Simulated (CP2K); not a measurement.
Runs of CP2K 2026.2 on SrNbO3. Symmetry: Pm-3m, No. 221, cubic system. The conventional cell has a = 4.070 Å, b = 4.070 Å, c = 4.070 Å, α = 90.00°, β = 90.00°, γ = 90.00°. Nb (site symmetry m-3m) has 6 O at 2.03 Å as nearest neighbours. Around Sr (site symmetry m-3m) lie 12 O at 2.88 Å. O (site symmetry 4/mmm) has 2 Nb at 2.03 Å as nearest neighbours. The cell comes from a database or a generator and needn't be the stable form of this composition.

```csv
level,potentials or basis,smearing,NGRIDS,points a segment of the path (NPOINTS),bands added on the path,CUTOFF of the grids,gap on the mesh (eV),pressure (GPa)
TB-mBJ,"POTENTIAL_UZH Nb GTH-PBE-q13, Sr GTH-PBE-q10, O GTH-PBE-q6; TZVP-MOLOPT-PBE-GTH basis",fermi-dirac 0.05 eV,5,6,2,900 Ry,none,-
r2SCAN,"POTENTIAL_UZH Nb GTH-SCAN-q13, Sr GTH-SCAN-q10, O GTH-SCAN-q6; TZVP-MOLOPT-SCAN-GTH basis",fermi-dirac 0.01 eV,5,8,4,1300 Ry,none,-2.9
LDA,"GTH_POTENTIALS Nb GTH-PADE-q13, Sr GTH-PADE-q10, O GTH-PADE-q6; TZVP-MOLOPT-PBE-GTH basis",fermi-dirac 0.05 eV,4,10,6,600 Ry,none,(a)
PBEsol,"POTENTIAL_UZH Nb GTH-PBE-q13, Sr GTH-PBE-q10, O GTH-PBE-q6; TZVP-MOLOPT-PBE-GTH basis",fermi-dirac 0.05 eV,5,6,2,600 Ry,none,-4.3
```

Alike in all rows: task band structure; no spin polarisation; cell as given; k mesh 7 × 7 × 7.

Question: Estimate the missing entries.

Answer: (a) -9.2.

Caveats: the basis of atomic orbitals isn't converged, which shifts pressures, moduli and gaps; an odd number of electrons without spin polarisation forces a metal; a magnetic or distorted state may lie lower; the potentials were made for another functional, which shifts forces and pressure (some runs); this is a model potential without an energy functional, so only levels have meaning (some runs).

A k mesh can miss the band edges, and the runs leave out spin-orbit coupling on Nb, Sr.

A gap of «none» marks a metal or a gap under the smearing width.

Wall-clock times with 5 atoms in the input: LDA band structure, 26 s; PBEsol band structure, 32 s; r2SCAN band structure, 55 s; TB-mBJ band structure, 2.2 min. They ran on 4 MPI ranks of Arm Neoverse V1. Launch command: `OMP_NUM_THREADS=1 mpirun -n 4 cp2k.psmp -i srnbo3_bands.inp -o srnbo3_bands.out`. This isn't a like-for-like benchmark. The hosts were shared with other jobs, which can slow a run.
